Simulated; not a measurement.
201Hg nuclear quadrupole resonance in HgF2

Cell: a Materials Project structure (computed, not necessarily an observed phase), atoms as given.

Space group Pnma (No. 62); a = 5.9861, b = 3.6620, c = 7.1511 Å.

| site | Wyckoff | site symmetry | x | y | z |
| --- | --- | --- | --- | --- | --- |
| Hg | 4c | .m. | 0.7564 | 0.2500 | 0.8889 |
| F5 | 4c | .m. | 0.3584 | 0.2500 | 0.9227 |
| F9 | 4c | .m. | 0.9817 | 0.2500 | 0.1660 |

One atom of each set is listed.

The numbers come from a DFT calculation (r2SCAN, plane waves and PAW, scalar-relativistic, 500 eV cutoff, Γ-centred 4×6×3 k-points, Fermi–Dirac smearing 0.02 eV).

201Hg: I = 3/2, Q = 387.0 mb (year-2017 value). Static lattice, zero field.

(1) Predict the zero-field 201Hg lines of each site.

## Answers

(1) For I = 3/2 there is one line, ν = (|C_Q|/2)(1 + η²/3)^½.

```
site  atoms  V_zz (10²¹ V/m²)  C_Q (MHz)     η  line frequencies (MHz)
  Hg      4             -6.42      -60.0  0.54                    31.4
```

Spin–orbit coupling is left out, which by the program's warning shifts gradients at and beside heavy atoms such as Hg by some per cent, and by up to a factor of two.

Cost: the run behind this (12 atoms in its input) needed 52 s on one thread of Arm Neoverse V1. Launch command: `dft run input.yaml --threads 1 --pin off --max-ram 2560MiB --backend cpu --events-out ev --progress --plain --runs-dir out`. The host was shared, so the time is rough. The program was a development build.
